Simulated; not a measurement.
# EuP (Fm-3m): ferro- and antiferromagnetic starts

Geometry: a structure from the Materials Project, repeated to hold the magnetic orders; nothing is relaxed.

Common settings: PBE, 8×8×8 k mesh, Fermi–Dirac smearing of 0.05 eV. PAW means the program on its default frozen-core files; LAPW is all-electron LAPW. Site moments are integrated in spheres about the atoms, whose radii differ between the methods.

The first input and its command:

```yaml
crystal:
  lattice:
    - [0.0, 2.9580733393, 2.9580733393]
    - [-2.9580733393, 2.9580733393, 0.0]
    - [-2.9580733393, -2.9580733393, 5.9161466786]
  atoms:
    - { symbol: Eu, position: [0.0, 0.0, 0.0], spin: 7.0 }
    - { symbol: Eu, position: [0.0, 0.5, 0.5], spin: 7.0 }
    - { symbol: P, position: [0.5, 0.25, 0.75] }
    - { symbol: P, position: [0.5, 0.75, 0.25] }
magnetization:
  spin_polarized: true
kpoints:
  mp_grid: { grid: [8, 8, 8] }
scf:
  occupations: { method: fermi_dirac, width: 0.05 }
hamiltonian:
  xc: pbe
  pseudopotentials: { kind: paw }
output:
  forces: true
  stress: true
  eigenvalues: true
  populations: true
```

Command: `dft run input.yaml --threads 2 --pin off --max-ram 6144MiB --backend cpu --events-out ev --progress --plain --runs-dir out`

The input for «start Eu1↑ Eu2↓» by LAPW differs from it in these lines, output keys apart:

```diff
-    - { symbol: Eu, position: [0.0, 0.5, 0.5], spin: 7.0 }
+    - { symbol: Eu, position: [0.0, 0.5, 0.5], spin: -7.0 }
-  pseudopotentials: { kind: paw }
+  pseudopotentials: { kind: all_electron, lapw: { basis_error: 0.0005 } }
```

Energies count from the run that starts all moments parallel. Patterns list the atoms that start with 0.5 μB or more.

```csv
start,ΔF PAW (meV/atom),ΔF LAPW (meV/atom),"largest moment, PAW (μB)","M, PAW (μB/cell)","order at the end, PAW","P, PAW (GPa)"
"Eu1↑, Eu2↑",0.0,0.0,?,12.44,kept,-1.5
"Eu1↑, Eu2↓",-4.4,-4.6,?,0.00,kept,-1.5
```

Question: Fill in "largest moment, PAW (μB)" for the row "Eu1↑, Eu2↓".

Answer: 6.47.

Question: Fill in "largest moment, PAW (μB)" for the row "Eu1↑, Eu2↑".

Answer: 6.41.

Question: Map the PAW energies of the orders that kept their pattern on E = −Σ J s_i s_j over ordered pairs, with couplings only between Eu atoms 4.18 Å apart. What J follows?

Answer: Per Eu atom, ΔE = Σ J·(n_parallel state − n_order), where n is the mean of Σ s_i s_j over a shell: Eu1↑, Eu2↓ has ΔE = -8.7 meV and Δn = 12.0. This gives J(4.18 Å) = -0.73 meV, which fits exactly since there are as many orders as couplings. All other shells are lumped into these numbers, so they are effective couplings.

The lowest of these ends as follows. Site moments (μB): Eu1 6.47, Eu2 -6.47, P3 0.00, P4 0.00. Cell moment 0.00 μB. Orders of other supercells weren't tried and can lie lower.

Without U a semilocal functional puts the f levels too near the Fermi level, which can change moments and the order of magnetic states; site and cell moments are spin moments. Spin–orbit coupling is left out although heavy atoms are present. With open f shells a run can end in a state that isn't the lowest. The magnetic state is the one that this cell and start allow. It needn't be the compound's measured order, which may need a larger cell or be absent. Left out because it may lie on a higher state: PAW, no spin polarisation.

Run times: 4 timed runs behind this (inputs of 4 atoms) needed 7.4 to 63 s of wall time each, on 2 threads of Intel Xeon 6975P-C (Granite Rapids). The hosts were shared with other jobs. The program was a development build.
